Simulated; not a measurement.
**BaTiO$_{3}$, one cell by several methods**

```
CELL_PARAMETERS angstrom
2.84826 1.64444 2.33556
-2.84826 1.64444 2.33556
0.00000 -3.28888 2.33556
ATOMIC_POSITIONS crystal
Ba 0.00015 0.00015 0.00015
Ti 0.51334 0.51334 0.51334
O 0.48895 0.97972 0.48895
O 0.48895 0.48895 0.97972
O 0.97972 0.48895 0.48895
```

Atoms are numbered in the order listed.

Structure from Materials Project entry mp-5020 (possibly hypothetical), not relaxed further.

Spin–orbit coupling is left out, though it moves levels of the heavy atoms by tenths of an eV or more.

Methods: DFT, r2SCAN, PAW with the program's default frozen-core files, scalar-relativistic; DFT, r2SCAN, all-electron LAPW, scalar-relativistic.

For PAW: a Γ-centred 6×6×6 k mesh, Fermi–Dirac smearing of 0.01 eV, cutoff 500 eV, no spin polarisation; the PAW files were made with PBE, and the program remakes their frozen cores for this functional. LAPW targets a basis error of 0.5 meV/atom. The runs share mesh, smearing and spin set-up. Plane-wave (PAW) pressures include the program's estimate of the Pulay term.

Stress and pressure are positive in compression.

Levels count from the top of the valence band.

PAW results:

```
                      quantity     PAW
                pressure (GPa)   -1.80
               stress xx (GPa)   -1.86
               stress zz (GPa)   -1.67
        force on Ba1, z (eV/Å)   0.035
        force on Ti2, z (eV/Å)   0.180
         force on O3, z (eV/Å)  -0.072
                 band gap (eV)   2.753
highest filled level at L (eV)  -0.833
  lowest empty level at L (eV)   2.886
highest filled level at F (eV)  -0.054
  lowest empty level at F (eV)   4.143
highest filled level at T (eV)   0.000
  lowest empty level at T (eV)   4.598
```

What does all-electron LAPW give for the same quantities?


```tsv
quantity	LAPW
pressure (GPa)	-1.85
stress xx (GPa)	-1.92
stress zz (GPa)	-1.72
force on Ba1, z (eV/Å)	0.035
force on Ti2, z (eV/Å)	0.187
force on O3, z (eV/Å)	-0.074
band gap (eV)	2.748
highest filled level at L (eV)	-0.837
lowest empty level at L (eV)	2.881
highest filled level at F (eV)	-0.054
lowest empty level at F (eV)	4.139
highest filled level at T (eV)	0.000
lowest empty level at T (eV)	4.595
```

Run times: of two timed runs behind this (inputs of 5 atoms), the shorter needed 35 s of wall time and the longer 1.8 min, on 2 threads (processor not recorded). Launch command: `dft run input.yaml --threads 2 --pin off --max-ram 6144MiB --backend cpu --events-out ev --progress --plain --runs-dir out`. The program was a development build.
